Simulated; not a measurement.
Convergence test, Ga2Se3

These are results of an electronic-structure code, DFT PBE, scalar-relativistic, plane waves, PAW, not measurements.

```cif
data_structure
_symmetry_space_group_name_H-M 'P 1'
_symmetry_Int_Tables_number 1
_cell_length_a 6.6651
_cell_length_b 6.7322
_cell_length_c 6.6560
_cell_angle_alpha 98.862
_cell_angle_beta 97.876
_cell_angle_gamma 121.237
_cell_volume 243.86
loop_
_atom_site_label
_atom_site_type_symbol
_atom_site_fract_x
_atom_site_fract_y
_atom_site_fract_z
_atom_site_occupancy
Ga1 Ga 0.20124 0.72323 0.00079 1
Ga2 Ga 0.73483 0.21470 0.49363 1
Ga3 Ga 0.57914 0.42434 0.00740 1
Ga4 Ga 0.40496 0.57994 0.49627 1
Se1 Se 0.60229 0.08841 0.09041 1
Se2 Se 0.10737 0.62429 0.60881 1
Se3 Se 0.24843 0.41631 0.09714 1
Se4 Se 0.40546 0.24152 0.60770 1
Se5 Se 0.95214 0.79025 0.13675 1
Se6 Se 0.78704 0.95018 0.64262 1
```

- Γ-centred k-mesh: 4×4×4
- occupation rule: Gaussian smearing, 0.02 eV
- spin treatment: unpolarised
- valence charge of the PAW sets: Ga 13, Se 16

The atoms are held and the plane-wave cutoff is swept. Energies are extrapolated to zero smearing and count from the reference run, 600 eV. The cell was strained and its atoms displaced at random, so that forces don't vanish. Pressure is positive in compression and holds a correction for the finite cutoff (Pulay stress).

Times are rough; the reference took 83 s on 2 threads of Intel(R) Xeon(R) Processor @ 2.50GHz (Skylake/Cascade Lake), on a shared host, peak memory 1.3 GiB.

**Question.** Tried: 200, 250, 300, 350, 420, 600 eV. From which plane-wave cutoff on does the energy per atom stay within 100, 10 and 1 meV of the reference?

**Answer.** 300 for 100 meV, 350 for 10 meV, none but the reference for 1 meV. The reference itself isn't shown to be converged. At 350 eV, where the energy is within 10 meV, force components already agree to within 0.005 eV/Å, where the largest force is 1.872 eV/Å.

```tsv
cutoff (eV)	ΔE (meV/atom)	P (GPa)	largest change of a force component (eV/Å)	gap on mesh (eV)	plane waves at Γ	wall time (s)
200	5087	3.78	0.360	1.014	1575	25
250	752	4.46	0.111	1.133	2183	31
300	65.4	3.91	0.033	1.162	2903	40
350	4.38	3.83	0.005	1.165	3617	37
420	1.01	3.81	0.000	1.167	4771	52
600	0.00	3.81	0.000	1.167	8157	83
```